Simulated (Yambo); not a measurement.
# BaO (Fm-3m) in Yambo: further runs, part 2 of 3

Yambo 5.3.0.

**3. Optical spectrum, PBE**

Contents of optics0.in:

```
optics
chi
Chimod= "IP"
% BndsRnXd
 1 | 33 |
%
% LongDrXd
 1 | 0 | 0 |
%
% QpntsRXd
 1 | 1 |
%
% EnRngeXd
 0 | 20 | eV
%
% DmRngeXd
 0.1 | 0.1 | eV
%
ETStpsXd= 200
```

Contents of scf.in:

```
&CONTROL
  calculation = 'scf'
  prefix = 'pwscf'
  outdir = './tmp'
  pseudo_dir = './pseudo'
/
&SYSTEM
  ibrav = 0
  nat = 2
  ntyp = 2
  ecutwfc = 84
  nbnd = 14
  occupations = 'smearing'
  smearing = 'fd'
  degauss = 0.00367493
  force_symmorphic = .true.
/
&ELECTRONS
  conv_thr = 4d-10
  electron_maxstep = 120
  mixing_beta = 0.5
/
ATOMIC_SPECIES
Ba   137.3270 Ba.upf
O     15.9990 O.upf
CELL_PARAMETERS angstrom
   0.0000000000    2.7500000000    2.7500000000
   2.7500000000    0.0000000000    2.7500000000
   2.7500000000    2.7500000000    0.0000000000
ATOMIC_POSITIONS crystal
Ba     0.0000000000    0.0000000000    0.0000000000
O      0.5000000000    0.5000000000    0.5000000000
K_POINTS automatic
10 10 10 0 0 0
```

Contents of nscf.in:

```
&CONTROL
  calculation = 'nscf'
  prefix = 'pwscf'
  outdir = './tmp'
  pseudo_dir = './pseudo'
/
&SYSTEM
  ibrav = 0
  nat = 2
  ntyp = 2
  ecutwfc = 84
  nbnd = 38
  occupations = 'fixed'
  force_symmorphic = .true.
/
&ELECTRONS
  conv_thr = 1d-08
  diago_full_acc = .true.
  diago_thr_init = 1d-06
/
ATOMIC_SPECIES
Ba   137.3270 Ba.upf
O     15.9990 O.upf
CELL_PARAMETERS angstrom
   0.0000000000    2.7500000000    2.7500000000
   2.7500000000    0.0000000000    2.7500000000
   2.7500000000    2.7500000000    0.0000000000
ATOMIC_POSITIONS crystal
Ba     0.0000000000    0.0000000000    0.0000000000
O      0.5000000000    0.5000000000    0.5000000000
K_POINTS automatic
10 10 10 0 0 0
```

Potentials or basis: PseudoDojo 0.4.1 SR PBE standard.

Command:

```console
> OMP_NUM_THREADS=1 pw.x -in scf.in > scf.out
> OMP_NUM_THREADS=1 pw.x -in nscf.in > nscf.out
> cd tmp/pwscf.save; p2y; mv SAVE ../..; cd ../..
> OMP_NUM_THREADS=1 yambo
> OMP_NUM_THREADS=1 yambo -F optics0.in -J optics0 -C optics0_out
```

Yambo's report:

```text
[... sections 02.01 to 02.04 as in the set-up run ...]

  [02.05] Energies & Occupations
  ==============================

  [X] === General ===
  [X] Electronic Temperature                        :  0.000000  0.000000 [eV K]
  [X] Bosonic    Temperature                        :  0.000000  0.000000 [eV K]
  [X] Finite Temperature mode                       : no
  [X] El. density                                   :  0.38467E+24 [cm-3]
  [X] Fermi Level                                   :  8.968811 [eV]

  [X] === Gaps and Widths ===
  [X] Conduction Band Min                           :  1.937948 [eV]
  [X] Valence Band Max                              :  0.000000 [eV]
  [X] Filled Bands                                  :   8
  [X] Empty Bands                                   :    9   38
  [X] Direct Gap                                    :  1.937948 [eV]
  [X] Direct Gap localized at k                     :  31
  [X] Indirect Gap                                  :  1.937948 [eV]
  [X] Indirect Gap between kpts                     :  31  31
  [X] Last valence band width                       :  1.565959 [eV]
  [X] 1st conduction band width                     :  3.083067 [eV]

 [03] Transferred momenta grid and indexing
 ==========================================

 IBZ Q-points                                      :   47
 BZ  Q-points                                      :  1000

 K/Q-points units:
 rlu = crystal or reduced units; cc = cartesian coordinates; iku = interal k-units

 Q [ 1]         [rlu]:  0.000000  0.000000  0.000000
 Q [ 2]         [rlu]:  0.11201E-17  0.11201E-17  0.10000
 Q [ 3]         [rlu]: -0.15942E-18 -0.15942E-18  0.20000
 Q [ 4]         [rlu]:  0.57600E-17  0.57600E-17  0.30000
 Q [ 5]         [rlu]: -0.88773E-17 -0.88773E-17  0.40000
 Q [ 6]         [rlu]: -0.32009E-17 -0.32009E-17 -0.50000
 Q [ 7]         [rlu]:  0.74001E-17  0.10000      0.10000
 Q [ 8]         [rlu]: -0.79708E-19  0.10000      0.20000
 Q [ 9]         [rlu]: -0.15942E-18  0.10000      0.30000
 Q [10]         [rlu]:  0.57600E-17  0.10000      0.40000
 Q [11]         [rlu]: -0.51181E-17  0.10000      0.50000
 Q [12]         [rlu]: -0.32009E-17  0.10000     -0.40000
 Q [13]         [rlu]:  0.88773E-17  0.10000     -0.30000
 Q [14]         [rlu]: -0.57600E-17  0.10000     -0.20000
 Q [15]         [rlu]:  0.15942E-18  0.10000     -0.10000
[... 30 lines left out ...]
 Q [46]         [rlu]:  0.200000  0.400000 -0.300000
 Q [47]         [rlu]:  0.200000 -0.500000 -0.300000

 [WARNING] [Xd] User bands 1-33 break level degeneracy

 [04] Dipoles
 ============

  [04.01] Setup: observables and procedures
  =========================================

  [WF-Oscillators/G space/Transverse up loader] Normalization (few states)  min/max  :  0.37417E-16   1.0000

  [WR./optics0//ndb.dipoles]------------------------------------------------------
   Brillouin Zone Q/K grids (IBZ/BZ)                :    47  1000    47  1000
   RL vectors                                       :   4645 [WF]
   Fragmentation                                    : yes
   Electronic Temperature                           :  0.000000 [K]
   Bosonic    Temperature                           :  0.000000 [K]
   DIP band range                                   :    1   33
   DIP band range limits                            :   8   9
   DIP e/h energy range                             : -1.000000 -1.000000 [eV]
   RL vectors in the sum                            :   4645
   [r,Vnl] included                                 : yes
   Bands ordered                                    : yes
   Direct v evaluation                              : no
   Approach used                                    : G-space v
   Dipoles computed                                 : R V P [G-space]
   Wavefunctions                                    : Perdew, Burke & Ernzerhof(X)+Perdew, Burke & Ernzerhof(C)

  [WARNING] [r,Vnl^pseudo] included in position and velocity dipoles.

  [WARNING] In case H contains other non local terms, these are neglected

 [05] Optics
 ===========

 [X-CG] R(p) Tot o/o(of R):    7939  200000     100
```

It took 1.7 min on 1 thread of Arm Neoverse V1, shared host; peak memory 0.26 GiB.

What came out:

```
Band gap on the k mesh, mean-field level       : 1.94 eV, direct
Absorption peak                                : 7.54 eV
Electronic dielectric constant along the field : 4.45
```

Dielectric function (along the field direction of the input):
```
energy (eV)  real part  imaginary part
       0.30       4.46            0.05
       1.31       4.62            0.06
       2.31       5.23            0.48
       3.32       4.94            0.85
       4.42       5.73            1.15
       5.43       5.44            3.16
       6.43       5.25            4.81
       7.54       2.69            6.78
       8.54       1.26            3.83
       9.55      -0.58            3.29
      10.65       0.43            1.16
      11.66       1.82            0.68
      12.66       1.86            1.40
      13.77       2.78            2.81
      14.77       1.63            3.06
      15.78       1.16            2.42
      16.88       1.06            3.31
      17.89       1.01            2.30
      18.89      -0.50            2.94
      20.00      -0.19            2.16
```

Caveat: this release of the barium file is off; independent-particle spectra lack excitons; spin-orbit coupling is left out, which moves the levels of the heavy elements.

**4. Optical spectrum, PBE**

Contents of optics1.in:

```
optics
chi
Chimod= "HARTREE"
% BndsRnXd
 1 | 33 |
%
NGsBlkXd= 3 Ry
% LongDrXd
 1 | 0 | 0 |
%
% QpntsRXd
 1 | 1 |
%
% EnRngeXd
 0 | 20 | eV
%
% DmRngeXd
 0.1 | 0.1 | eV
%
ETStpsXd= 200
```

scf.in is that of step 3.

nscf.in is that of step 3.

Potentials or basis: PseudoDojo 0.4.1 SR PBE standard.

Command:

```console
> OMP_NUM_THREADS=1 pw.x -in scf.in > scf.out
> OMP_NUM_THREADS=1 pw.x -in nscf.in > nscf.out
> cd tmp/pwscf.save; p2y; mv SAVE ../..; cd ../..
> OMP_NUM_THREADS=1 yambo
> OMP_NUM_THREADS=1 yambo -F optics1.in -J optics1 -C optics1_out
```

Yambo's report:

```text
[... sections 02.01 to 02.04 as in the set-up run ...]

  [02.05] Energies & Occupations
  ==============================

  [X] === General ===
  [X] Electronic Temperature                        :  0.000000  0.000000 [eV K]
  [X] Bosonic    Temperature                        :  0.000000  0.000000 [eV K]
  [X] Finite Temperature mode                       : no
  [X] El. density                                   :  0.38467E+24 [cm-3]
  [X] Fermi Level                                   :  8.968811 [eV]

  [X] === Gaps and Widths ===
  [X] Conduction Band Min                           :  1.937948 [eV]
  [X] Valence Band Max                              :  0.000000 [eV]
  [X] Filled Bands                                  :   8
  [X] Empty Bands                                   :    9   38
  [X] Direct Gap                                    :  1.937948 [eV]
  [X] Direct Gap localized at k                     :  31
  [X] Indirect Gap                                  :  1.937948 [eV]
  [X] Indirect Gap between kpts                     :  31  31
  [X] Last valence band width                       :  1.565959 [eV]
  [X] 1st conduction band width                     :  3.083067 [eV]

 [03] Transferred momenta grid and indexing
 ==========================================

 IBZ Q-points                                      :   47
 BZ  Q-points                                      :  1000

 K/Q-points units:
 rlu = crystal or reduced units; cc = cartesian coordinates; iku = interal k-units

 Q [ 1]         [rlu]:  0.000000  0.000000  0.000000
 Q [ 2]         [rlu]:  0.11201E-17  0.11201E-17  0.10000
 Q [ 3]         [rlu]: -0.15942E-18 -0.15942E-18  0.20000
 Q [ 4]         [rlu]:  0.57600E-17  0.57600E-17  0.30000
 Q [ 5]         [rlu]: -0.88773E-17 -0.88773E-17  0.40000
 Q [ 6]         [rlu]: -0.32009E-17 -0.32009E-17 -0.50000
 Q [ 7]         [rlu]:  0.74001E-17  0.10000      0.10000
 Q [ 8]         [rlu]: -0.79708E-19  0.10000      0.20000
 Q [ 9]         [rlu]: -0.15942E-18  0.10000      0.30000
 Q [10]         [rlu]:  0.57600E-17  0.10000      0.40000
 Q [11]         [rlu]: -0.51181E-17  0.10000      0.50000
 Q [12]         [rlu]: -0.32009E-17  0.10000     -0.40000
 Q [13]         [rlu]:  0.88773E-17  0.10000     -0.30000
 Q [14]         [rlu]: -0.57600E-17  0.10000     -0.20000
 Q [15]         [rlu]:  0.15942E-18  0.10000     -0.10000
[... 30 lines left out ...]
 Q [46]         [rlu]:  0.200000  0.400000 -0.300000
 Q [47]         [rlu]:  0.200000 -0.500000 -0.300000

 [WARNING] [Xd] User bands 1-33 break level degeneracy

 [04] Dipoles
 ============

  [04.01] Setup: observables and procedures
  =========================================

  [WF-Oscillators/G space/Transverse up loader] Normalization (few states)  min/max  :  0.37417E-16   1.0000

  [WR./optics1//ndb.dipoles]------------------------------------------------------
   Brillouin Zone Q/K grids (IBZ/BZ)                :    47  1000    47  1000
   RL vectors                                       :   4645 [WF]
   Fragmentation                                    : yes
   Electronic Temperature                           :  0.000000 [K]
   Bosonic    Temperature                           :  0.000000 [K]
   DIP band range                                   :    1   33
   DIP band range limits                            :   8   9
   DIP e/h energy range                             : -1.000000 -1.000000 [eV]
   RL vectors in the sum                            :   4645
   [r,Vnl] included                                 : yes
   Bands ordered                                    : yes
   Direct v evaluation                              : no
   Approach used                                    : G-space v
   Dipoles computed                                 : R V P [G-space]
   Wavefunctions                                    : Perdew, Burke & Ernzerhof(X)+Perdew, Burke & Ernzerhof(C)

  [WARNING] [r,Vnl^pseudo] included in position and velocity dipoles.

  [WARNING] In case H contains other non local terms, these are neglected

 [05] Optics
 ===========

 [X-CG] R(p) Tot o/o(of R):    7939  200000     100
```

o-optics1.eps_q1_inv_rpa_dyson:

```text
# Absorption @ Q(1):   1.00000000      0.00000000      0.00000000    [q->0 direction]
#
# [ X ] Hartree size                              :   51
# [GEN] GF Energies                               : Perdew, Burke & Ernzerhof(X)+Perdew, Burke & Ernzerhof(C)
# [GEN] Green`s Function                          : T-ordered
#
# [GEN] Gauge                                     : Length
# [GEN] [r,Vnl] included                          : yes
#
#    E[1] [eV]          Im(eps)            Re(eps)            Im(eps_o)          Re(eps_o)
#
        0.000000           0.041183           4.025404           0.047605           4.447404
        0.100503           0.041242           4.026214           0.047670           4.448297
        0.201005           0.041420           4.028652           0.047865           4.450986
        0.301508           0.041720           4.032738           0.048196           4.455492
        0.402010           0.042150           4.038509           0.048668           4.461856
        0.502513           0.042718           4.046018           0.049292           4.470134
[... 192 lines left out ...]
        19.89950           1.154192           0.817192           2.094204          -0.092735
        20.00000           1.150585           0.951071           2.161561          -0.187479
#
```

It took 1.8 min on 1 thread of Arm Neoverse V1, shared host; peak memory 0.59 GiB.

What came out:

```yaml
Band_gap_on_the_k_mesh_mean-field_level: 1.94 eV, direct
Absorption_peak: 7.54 eV
Electronic_dielectric_constant_along_the_field: 4.03
Electronic_dielectric_constant_along_the_field_independent_particles: 4.45
```

Dielectric function (along the field direction of the input):
| energy (eV) | real part | imaginary part |
| --- | --- | --- |
| 0.30 | 4.03 | 0.04 |
| 1.31 | 4.18 | 0.06 |
| 2.31 | 4.73 | 0.43 |
| 3.32 | 4.45 | 0.78 |
| 4.42 | 5.16 | 1.03 |
| 5.43 | 4.93 | 2.90 |
| 6.43 | 4.74 | 4.31 |
| 7.54 | 2.73 | 6.33 |
| 8.54 | 0.88 | 3.49 |
| 9.55 | -0.74 | 3.18 |
| 10.65 | 0.03 | 1.13 |
| 11.66 | 1.20 | 0.60 |
| 12.66 | 0.93 | 1.29 |
| 13.77 | 1.38 | 1.27 |
| 14.77 | 1.48 | 1.24 |
| 15.78 | 1.08 | 1.34 |
| 16.88 | 1.41 | 1.40 |
| 17.89 | 1.10 | 1.16 |
| 18.89 | 1.29 | 1.46 |
| 20.00 | 0.95 | 1.15 |

Caveat: this release of the barium file is off; these spectra lack excitons; spin-orbit coupling is left out, which moves the levels of the heavy elements. Expect the measured gap to be larger: semilocal functionals such as PBE lack the derivative discontinuity.

**5. Optical spectrum, PBE**

Contents of optics2.in:

```
optics
chi
tddft
Chimod= "ALDA"
% BndsRnXd
 1 | 33 |
%
NGsBlkXd= 3 Ry
% LongDrXd
 1 | 0 | 0 |
%
% QpntsRXd
 1 | 1 |
%
% EnRngeXd
 0 | 20 | eV
%
% DmRngeXd
 0.1 | 0.1 | eV
%
ETStpsXd= 200
FxcGRLc= 3 Ry
VXCRLvcs= 3 Ry
```

scf.in is that of step 4.

nscf.in is that of step 4.

Potentials or basis: PseudoDojo 0.4.1 SR PBE standard.

Command:

```console
> OMP_NUM_THREADS=1 pw.x -in scf.in > scf.out
> OMP_NUM_THREADS=1 pw.x -in nscf.in > nscf.out
> cd tmp/pwscf.save; p2y; mv SAVE ../..; cd ../..
> OMP_NUM_THREADS=1 yambo
> OMP_NUM_THREADS=1 yambo -F optics2.in -J optics2 -C optics2_out
```

Yambo's report:

```text
[... sections 02.01 to 02.04 as in the set-up run ...]

  [02.05] Energies & Occupations
  ==============================

  [X] === General ===
  [X] Electronic Temperature                        :  0.000000  0.000000 [eV K]
  [X] Bosonic    Temperature                        :  0.000000  0.000000 [eV K]
  [X] Finite Temperature mode                       : no
  [X] El. density                                   :  0.38467E+24 [cm-3]
  [X] Fermi Level                                   :  8.968811 [eV]

  [X] === Gaps and Widths ===
  [X] Conduction Band Min                           :  1.937948 [eV]
  [X] Valence Band Max                              :  0.000000 [eV]
  [X] Filled Bands                                  :   8
  [X] Empty Bands                                   :    9   38
  [X] Direct Gap                                    :  1.937948 [eV]
  [X] Direct Gap localized at k                     :  31
  [X] Indirect Gap                                  :  1.937948 [eV]
  [X] Indirect Gap between kpts                     :  31  31
  [X] Last valence band width                       :  1.565959 [eV]
  [X] 1st conduction band width                     :  3.083067 [eV]

 [03] Transferred momenta grid and indexing
[... 65 lines left out ...]

  [WR./optics2//ndb.dipoles]------------------------------------------------------
   Brillouin Zone Q/K grids (IBZ/BZ)                :    47  1000    47  1000
   RL vectors                                       :   4645 [WF]
   Fragmentation                                    : yes
   Electronic Temperature                           :  0.000000 [K]
   Bosonic    Temperature                           :  0.000000 [K]
   DIP band range                                   :    1   33
   DIP band range limits                            :   8   9
   DIP e/h energy range                             : -1.000000 -1.000000 [eV]
   RL vectors in the sum                            :   4645
   [r,Vnl] included                                 : yes
   Bands ordered                                    : yes
   Direct v evaluation                              : no
   Approach used                                    : G-space v
   Dipoles computed                                 : R V P [G-space]
   Wavefunctions                                    : Perdew, Burke & Ernzerhof(X)+Perdew, Burke & Ernzerhof(C)

  [WARNING] [r,Vnl^pseudo] included in position and velocity dipoles.

  [WARNING] In case H contains other non local terms, these are neglected

 [05] Optics
 ===========

 [xc] Functional : Perdew, Burke & Ernzerhof(X)+Perdew, Burke & Ernzerhof(C)
 [xc] LIBXC used to calculate xc functional
  PP Number of Atomic Species                      :  2
  NLCC RL compoments                               :  29123
 [X-CG] R(p) Tot o/o(of R):    7939  200000     100
```

o-optics2.eps_q1_inv_alda_dyson:

```text
# Absorption @ Q(1):   1.00000000      0.00000000      0.00000000    [q->0 direction]
#
# [ X ] Hartree size                              :   51
# [GEN] GF Energies                               : Perdew, Burke & Ernzerhof(X)+Perdew, Burke & Ernzerhof(C)
# [GEN] Green`s Function                          : T-ordered
#
# [GEN] Gauge                                     : Length
# [GEN] [r,Vnl] included                          : yes
#
#    E[1] [eV]          Im(eps)            Re(eps)            Im(eps_o)          Re(eps_o)
#
        0.000000           0.044705           4.179242           0.047605           4.447404
        0.100503           0.044770           4.180119           0.047670           4.448297
        0.201005           0.044965           4.182757           0.047865           4.450986
        0.301508           0.045295           4.187179           0.048196           4.455492
        0.402010           0.045766           4.193426           0.048668           4.461856
        0.502513           0.046389           4.201554           0.049292           4.470134
[... 192 lines left out ...]
        19.89950           1.267072           0.865045           2.094204          -0.092735
        20.00000           1.317312           0.996453           2.161561          -0.187479
#
```

Run time: 1.8 min. Hardware: 1 thread of Arm Neoverse V1, shared host; peak memory 0.59 GiB.

Results:

| Property | Result |
| --- | --- |
| Band gap on the k mesh, mean-field level | 1.94 eV, direct |
| Absorption peak | 7.54 eV |
| Electronic dielectric constant along the field | 4.18 |
| Electronic dielectric constant along the field, independent particles | 4.45 |

Dielectric function (along the field direction of the input):
```tsv
energy (eV)	real part	imaginary part
0.30	4.19	0.05
0.80	4.24	0.05
1.31	4.35	0.06
1.81	4.58	0.10
2.31	4.95	0.47
2.81	4.82	0.66
3.32	4.65	0.86
3.82	4.64	1.30
4.32	4.96	1.21
4.82	4.61	1.41
5.33	5.69	2.63
5.83	5.00	2.64
6.33	4.87	4.37
6.83	3.08	4.41
7.34	4.09	4.63
7.84	1.59	6.06
8.34	0.24	3.75
8.84	0.31	3.93
9.35	0.47	3.44
9.85	-0.13	2.01
10.35	-0.29	1.50
10.85	0.30	1.05
11.36	0.84	0.58
11.86	1.52	0.90
12.36	1.27	1.48
12.86	1.28	1.02
13.37	1.47	1.52
13.87	1.42	1.78
14.37	1.85	1.33
14.87	1.64	1.53
15.38	1.02	2.32
15.88	1.03	1.52
16.38	0.89	1.49
16.88	1.33	1.65
17.39	0.79	1.30
17.89	1.16	1.16
18.39	1.31	1.50
18.89	1.33	1.75
19.40	0.83	1.93
20.00	1.00	1.32
```

Caveat: the LDA kernel is used on GGA states, which is inconsistent by a few percent; this release of the barium file is off; these spectra lack excitons; spin-orbit coupling is left out, which moves the levels of the heavy elements.

(Part 2 of 3 ends here.)
